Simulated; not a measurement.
SnS: energy along a strain

SnS, Fm-3m, a = 5.768 Å. This isn't the usual stable structure of the compound. The program: PBE+D3(BJ), PAW, 420 eV, Γ-centred 8×8×8 mesh on 2 atoms, Gaussian smearing 0.05 eV; no spin polarisation. Cell vectors (Å): 0.000 2.884 2.884; 2.884 0.000 2.884; 2.884 2.884 0.000. The cell is strained by x per cent times the pattern (0 0 0 0 1 0) in the order xx yy zz yz xz xy (engineering shears), with fractional coordinates held. y is the free energy over the start, V0 = 23.991 Å³/atom. Symmetry makes y even in x. Points with a strain past 8.5 % were computed too (2) and aren't used here.

| x (%) | y (meV/atom) |
| --- | --- |
| -5.00 | 3.60 |
| 0.00 | 0.00 |
| 1.25 | 0.23 |
| 2.50 | 0.90 |
| 3.75 | 2.03 |
| 6.25 | 5.63 |
| 7.50 | ? |

Fit y = c2 x² + c4 x⁴ to the other rows, get the stiffness along the pattern, and predict the missing energy.

Least squares on the rows shown. y = 0.1442 x² − 1.636×10⁻⁶ x⁴. The clamped-ion stiffness p·C·p = 2 × 1.442 eV × 160.2 / 23.991 Å³ = 19.3 GPa, which is C55 in these axes (C44 of the cubic crystal). At x = 7.50 the fit asked for gives 8.11 meV/atom. The run gave 8.11 meV/atom, the same to the digits shown.

Cost: 9 runs of about 0.16 core-minutes in all, on AMD EPYC 9R45 (Zen 5) (shared hosts).